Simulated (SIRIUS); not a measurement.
# SiO2 (I4/mmm) in SIRIUS: single point with PBE

Aim: the single point of SiO2 with PBE.

Everything below comes from runs of SIRIUS 7.12.0. Logs are shortened: lines on timing, memory, paths and dates and some standing lists are left out, and cuts for length are marked. The log counts tension as positive stress, the text compression.

## Step 1: The undisturbed crystal

It takes space group I4/mmm (No. 139, tetragonal). The conventional cell has a = 8.944 Å, b = 8.944 Å, c = 5.224 Å, α = 90.00°, β = 90.00°, γ = 90.00°. Si (site symmetry m2m) is surrounded by 4 O at 1.60 to 1.61 Å. O (site symmetry m2m) has 2 Si at 1.61 Å as nearest neighbours. O (site symmetry 2/m) has 2 Si at 1.60 Å as nearest neighbours.

The cell comes from a database or a generator and needn't be the stable form of this composition.

## Step 2: Single point, PBE (atoms moved at random, drawn with an rms of 0.05 Å)

The input, sirius.json:

```json
{
  "control": {
    "processing_unit": "cpu",
    "verbosity": 2,
    "num_bands_to_print": 44,
    "print_forces": true,
    "print_stress": true
  },
  "parameters": {
    "electronic_structure_method": "pseudopotential",
    "xc_functionals": ["XC_GGA_X_PBE", "XC_GGA_C_PBE"],
    "gk_cutoff": 9.2,
    "pw_cutoff": 18.4,
    "ngridk": [6, 6, 6],
    "shiftk": [0, 0, 0],
    "smearing": "fermi_dirac",
    "smearing_width": 0.0018374661,
    "num_bands": 44,
    "num_mag_dims": 0,
    "num_dft_iter": 100,
    "energy_tol": 1e-08,
    "density_tol": 1e-06
  },
  "iterative_solver": {
    "type": "davidson",
    "min_tolerance": 1e-10
  },
  "mixer": {
    "type": "anderson",
    "beta": 0.7,
    "max_history": 8
  },
  "settings": {
    "tol_ne": 1e-10,
    "pseudo_grid_cutoff": 6.5
  },
  "unit_cell": {
    "lattice_vectors": [
      [-0.653569396298, 0.653569396298, 0.381698950017],
      [0.653569396298, -0.653569396298, 0.381698950017],
      [0.653569396298, 0.653569396298, -0.381698950017]
    ],
    "lattice_vectors_scale": 12.9304276621,
    "atom_coordinate_units": "lattice",
    "atom_types": ["Si", "O"],
    "atom_files": {
      "O": "O.json",
      "Si": "Si.json"
    },
    "atoms": {
      "Si": [
        [0.824333, 0.829286, 0.646197],
        [0.16959, 0.822362, -0.003393],
        [0.826685, 0.186252, 0.005984],
        [0.169633, 0.173808, 0.349431]
      ],
      "O": [
        [0.006696, 0.797084, 0.790849],
        [0.207778, 0.007102, 0.212322],
        [0.793345, -0.004757, 0.791062],
        [0.006675, 0.210891, 0.209155],
        [-0.00042, -0.000353, 0.49586],
        [0.495803, 0.000833, 0.002785],
        [-0.002346, 0.493658, -0.000319],
        [0.498139, 0.497789, 0.497925]
      ]
    }
  }
}
```

Potentials or basis: PseudoDojo 0.4.1 PBE standard (scalar relativistic).

Launch:

```console
> upf_to_json O.upf
> upf_to_json Si.upf
> OMP_NUM_THREADS=4 sirius.scf --input=sirius.json --output=out.json --task=0
```

The program printed:

```text
[info] SIRIUS version : 7.12.0
[info] number of MPI ranks           : 1
[info] MPI grid                      : 1 1
[info] maximum number of OMP threads : 4
[fft] FFT context for density and potential
[fft] =====================================
[fft]   comm size                             : 1
[fft]   plane wave cutoff                     : 18.4
[fft]   grid size                             : 80 80 80   total : 512000
[fft]   grid limits                           : -39 40   -39 40   -39 40
[fft]   number of G-vectors within the cutoff : 74155
[fft]   local number of G-vectors             : 74155
[fft]   number of G-shells                    : 10009
[fft] FFT context for coarse grid
[fft] =====================================
[fft]   comm size                             : 1
[fft]   plane wave cutoff                     : 18.4
[fft]   grid size                             : 80 80 80   total : 512000
[fft]   grid limits                           : -39 40   -39 40   -39 40
[fft]   number of G-vectors within the cutoff : 74155
[fft]   local number of G-vectors             : 74155
[fft]   number of G-shells                    : 10009
[unit cell] lattice vectors
[unit cell]   a1 :      -8.4509318010      8.4509318010      4.9355306619
[unit cell]   a2 :       8.4509318010     -8.4509318010      4.9355306619
[unit cell]   a3 :       8.4509318010      8.4509318010     -4.9355306619
[unit cell] reciprocal lattice vectors
[unit cell]   b1 :       0.0000000000      0.3717451197      0.6365258103
[unit cell]   b2 :       0.3717451197      0.0000000000      0.6365258103
[unit cell]   b3 :       0.3717451197      0.3717451197      0.0000000000
[unit cell] unit cell volume :      1409.94781731 [a.u.^3]
[unit cell] 1/sqrt(omega)    :         0.02663167
[unit cell] MT volume        :         0.00000000 ( 0.00%)
[unit cell] IT volume        :      1409.94781731 (100.00%)
[unit cell] number of atom types : 2
[unit cell] type id : 0 symbol : Si mt_radius :  15.090000 num_atoms : 4
[unit cell] type id : 1 symbol :  O mt_radius :   9.350000 num_atoms : 8
[unit cell] total number of atoms : 12
[unit cell] number of symmetry classes : 12
[unit cell] number of PAW atoms : 0
[unit cell] atom id  type id  class id             position                      vector_field
[unit cell] ------------------------------------------------------------------------------------------
[unit cell]      0        0        0      0.82433   0.82929   0.64620      0.00000   0.00000   0.00000
[unit cell]      1        0        1      0.16959   0.82236  -0.00339      0.00000   0.00000   0.00000
[unit cell]      2        0        2      0.82669   0.18625   0.00598      0.00000   0.00000   0.00000
[unit cell]      3        0        3      0.16963   0.17381   0.34943      0.00000   0.00000   0.00000
[unit cell]      4        1        4      0.00670   0.79708   0.79085      0.00000   0.00000   0.00000
[unit cell]      5        1        5      0.20778   0.00710   0.21232      0.00000   0.00000   0.00000
[unit cell]      6        1        6      0.79334  -0.00476   0.79106      0.00000   0.00000   0.00000
[unit cell]      7        1        7      0.00668   0.21089   0.20916      0.00000   0.00000   0.00000
[unit cell]      8        1        8     -0.00042  -0.00035   0.49586      0.00000   0.00000   0.00000
[unit cell]      9        1        9      0.49580   0.00083   0.00279      0.00000   0.00000   0.00000
[unit cell]     10        1       10     -0.00235   0.49366  -0.00032      0.00000   0.00000   0.00000
[unit cell]     11        1       11      0.49814   0.49779   0.49793      0.00000   0.00000   0.00000
[unit cell] atom id         position (Cartesian, a.u.)
[unit cell] ---------------------------------------------
[unit cell]      0       5.502824    5.419109    4.972162
[unit cell]      1       5.487858   -5.545206    4.912556
[unit cell]      2      -5.361685    5.462826    4.969847
[unit cell]      3       2.988300    2.917735   -0.029564
[unit cell]      4      13.362926    0.003896    0.063821
[unit cell]      5       0.098420    3.490218    0.012625
[unit cell]      6      -0.059495   13.429917   -0.012211
[unit cell]      7       3.493370    0.041739    0.041513
[unit cell]      8       4.191045    4.189913   -2.451147
[unit cell]      9      -4.159422    4.206494    2.437417
[unit cell]     10       4.189000   -4.194392    2.426460
[unit cell]     11       4.204972    4.210888    2.457909
[unit cell] class id : 0 atom id : 0
[unit cell] class id : 1 atom id : 1
[unit cell] class id : 2 atom id : 2
[unit cell] class id : 3 atom id : 3
[unit cell] class id : 4 atom id : 4
[... 409 lines left out ...]
[find] Total energy                   :    -149.79278487 (Ha),    -299.58556975 (Ry)
[find] Free energy (E-TS)             :    -149.79278487 (Ha),    -299.58556975 (Ry)
[find] band gap (eV)                  :       5.30734205
[find] Efermi                         :       0.13870205
[ground_state] === stress tensor components [kbar] ===
[ground_state] === stress_kin ===
[ground_state] -13694.415886    1.034374   -2.449767
[ground_state]     1.034374-13678.255822   -9.168113
[ground_state]    -2.449767   -9.168113-13684.352512
[ground_state] === stress_har ===
[ground_state] -5291.451191  -60.209870   14.942801
[ground_state]   -60.209870-5365.691837    9.759892
[ground_state]    14.942801    9.759892-5455.356860
[ground_state] === stress_ewald ===
[ground_state]  4349.502797   34.868080   36.695861
[ground_state]    34.868080 4052.904998  135.215075
[ground_state]    36.695861  135.215075 4207.738472
[ground_state] === stress_vloc ===
[ground_state]  8428.100827   42.200221  -49.482523
[ground_state]    42.200221 8767.216342 -123.698239
[ground_state]   -49.482523 -123.698239 8734.700300
[ground_state] === stress_xc ===
[ground_state]  1058.526920    0.351269    0.087574
[ground_state]     0.351269 1057.811412    0.378922
[ground_state]     0.087574    0.378922 1058.643595
[ground_state] === stress_core ===
[ground_state]  1445.502148   -0.695419   -0.081910
[ground_state]    -0.695419 1446.579726   -0.693020
[ground_state]    -0.081910   -0.693020 1445.568167
[ground_state] === stress_nonloc ===
[ground_state]  3663.553881    1.232564    0.448043
[ground_state]     1.232564 3656.860550    4.729362
[ground_state]     0.448043    4.729362 3662.490132
[ground_state] === stress_us_nl ===
[ground_state]  3663.553881    1.232564    0.448043
[ground_state]     1.232564 3656.860550    4.729362
[ground_state]     0.448043    4.729362 3662.490132
[ground_state] === stress_total ===
[ground_state]   -40.680503   18.781220    0.160078
[ground_state]    18.781220  -62.574631   16.523879
[ground_state]     0.160078   16.523879  -30.568706
[ground_state] ==== total Forces in Ha/bohr =====
[ground_state] atom:    0, force:      -0.0494792      0.0032237     -0.0154543
[ground_state] atom:    1, force:       0.0182052      0.0351786     -0.0052838
[ground_state] atom:    2, force:      -0.0479774      0.0145800     -0.0530943
[ground_state] atom:    3, force:       0.0233584      0.0421978      0.0214610
[ground_state] atom:    4, force:      -0.0065903     -0.0283966     -0.0035529
[ground_state] atom:    5, force:      -0.0688486      0.0050503     -0.0053147
[ground_state] atom:    6, force:       0.0760300     -0.0061207      0.0003361
[ground_state] atom:    7, force:       0.0144137     -0.0592800     -0.0022387
[ground_state] atom:    8, force:       0.0115519      0.0079248     -0.0183731
[ground_state] atom:    9, force:      -0.0082891      0.0114777      0.0142670
[ground_state] atom:   10, force:       0.0306536     -0.0313421      0.0562632
[ground_state] atom:   11, force:       0.0069727      0.0055067      0.0109850
[ground_state] ==== ultrasoft contribution from Qij =====
[ground_state] atom:    0, force:       0.0000000      0.0000000      0.0000000
[ground_state] atom:    1, force:       0.0000000      0.0000000      0.0000000
[ground_state] atom:    2, force:       0.0000000      0.0000000      0.0000000
[ground_state] atom:    3, force:       0.0000000      0.0000000      0.0000000
[ground_state] atom:    4, force:       0.0000000      0.0000000      0.0000000
[ground_state] atom:    5, force:       0.0000000      0.0000000      0.0000000
[ground_state] atom:    6, force:       0.0000000      0.0000000      0.0000000
[ground_state] atom:    7, force:       0.0000000      0.0000000      0.0000000
[ground_state] atom:    8, force:       0.0000000      0.0000000      0.0000000
[ground_state] atom:    9, force:       0.0000000      0.0000000      0.0000000
[ground_state] atom:   10, force:       0.0000000      0.0000000      0.0000000
[ground_state] atom:   11, force:       0.0000000      0.0000000      0.0000000
[ground_state] ==== non-local contribution from Beta-projector =====
[ground_state] atom:    0, force:      -0.0643706      0.0142158     -0.0059832
[ground_state] atom:    1, force:       0.0115247      0.0569630     -0.0341144
[ground_state] atom:    2, force:      -0.0517380      0.0132303     -0.0633212
[ground_state] atom:    3, force:       0.0343765      0.0372981      0.0151899
[ground_state] atom:    4, force:       0.2867905      0.0579955     -0.0481462
[ground_state] atom:    5, force:      -0.0063931     -0.2903158     -0.0449918
[ground_state] atom:    6, force:      -0.0542803      0.2202238      0.0264692
[ground_state] atom:    7, force:      -0.2130880     -0.0081819     -0.0354116
[ground_state] atom:    8, force:       0.0351247     -0.0203232     -0.0016504
[ground_state] atom:    9, force:      -0.0033501      0.0021306      0.0063054
[ground_state] atom:   10, force:       0.0221606      0.0014383     -0.0708292
[ground_state] atom:   11, force:       0.0293304     -0.0171652      0.0136304
[ground_state] ==== contribution from local potential =====
[ground_state] atom:    0, force:       0.3678199      0.2101072      0.0159288
[ground_state] atom:    1, force:       0.1472678     -0.3513985      0.2585729
[ground_state] atom:    2, force:      -0.1051285      0.2092045      0.2712120
[ground_state] atom:    3, force:      -0.3973758     -0.2922989      0.0004743
[ground_state] atom:    4, force:       2.0355437      0.1140110     -0.0320644
[ground_state] atom:    5, force:       0.5250858     -2.0058430      0.0220738
[ground_state] atom:    6, force:      -0.4499808      1.8895132      0.0969717
[ground_state] atom:    7, force:      -1.9518999      0.3975346     -0.0194136
[ground_state] atom:    8, force:      -0.0862042     -0.1021707      0.1840869
[ground_state] atom:    9, force:       0.0801020     -0.1615764     -0.0972483
[ground_state] atom:   10, force:      -0.1105609      0.1919904     -0.3432062
[ground_state] atom:   11, force:      -0.0805036     -0.1630280     -0.1241242
[ground_state] ==== contribution from core density =====
[ground_state] atom:    0, force:       0.0051071     -0.0011740      0.0004796
[ground_state] atom:    1, force:      -0.0013010     -0.0043610      0.0031254
[ground_state] atom:    2, force:       0.0042851     -0.0010809      0.0052351
[ground_state] atom:    3, force:      -0.0027871     -0.0028343     -0.0011546
[ground_state] atom:    4, force:      -0.0070057      0.0000781      0.0014866
[ground_state] atom:    5, force:       0.0031178      0.0072112      0.0014904
[ground_state] atom:    6, force:      -0.0022548     -0.0053685     -0.0006881
[ground_state] atom:    7, force:       0.0046739      0.0026841      0.0010654
[ground_state] atom:    8, force:      -0.0014349      0.0002052      0.0008082
[ground_state] atom:    9, force:       0.0004638     -0.0006102     -0.0007121
[ground_state] atom:   10, force:      -0.0020520      0.0014660     -0.0007737
[ground_state] atom:   11, force:      -0.0010645      0.0002298     -0.0007721
[ground_state] ==== Ewald forces from ions =====
[ground_state] atom:    0, force:      -0.3580356     -0.2199253     -0.0258795
[ground_state] atom:    1, force:      -0.1392863      0.3339750     -0.2328677
[ground_state] atom:    2, force:       0.1046040     -0.2067740     -0.2662202
[ground_state] atom:    3, force:       0.3891448      0.3000330      0.0069514
[ground_state] atom:    4, force:      -2.3219188     -0.2004812      0.0751711
[ground_state] atom:    5, force:      -0.5906594      2.2939979      0.0161129
[ground_state] atom:    6, force:       0.5825458     -2.1104891     -0.1224166
[ground_state] atom:    7, force:       2.1747277     -0.4513169      0.0515211
[ground_state] atom:    8, force:       0.0640663      0.1302136     -0.2016180
[ground_state] atom:    9, force:      -0.0855048      0.1715336      0.1059219
[ground_state] atom:   10, force:       0.1211059     -0.2262369      0.4710724
[ground_state] atom:   11, force:       0.0592105      0.1854703      0.1222512
[~DFT_ground_state] local op. applied: 209846
[~DFT_ground_state] evp. work count: 19526
[~DFT_ground_state] number of iterative solver steps: 8306
```

It took 19 min on 4 threads of AMD EPYC 9R45 (Zen 5), shared host; peak memory 9.2 GiB.

Results:

```
Free energy            : -4076.0693 eV
Pressure               : 4.5 GPa
Largest force          : 3.922 eV/Å
Band gap on the k mesh : 5.31 eV
```

Forces in eV/Å, atoms in the order of the input:
```
Si  -2.544  0.166 -0.795
Si   0.936  1.809 -0.272
Si  -2.467  0.750 -2.730
Si   1.201  2.170  1.104
O   -0.339 -1.460 -0.183
O   -3.540  0.260 -0.273
O    3.910 -0.315  0.017
O    0.741 -3.048 -0.115
O    0.594  0.408 -0.945
O   -0.426  0.590  0.734
O    1.576 -1.612  2.893
O    0.359  0.283  0.565
```
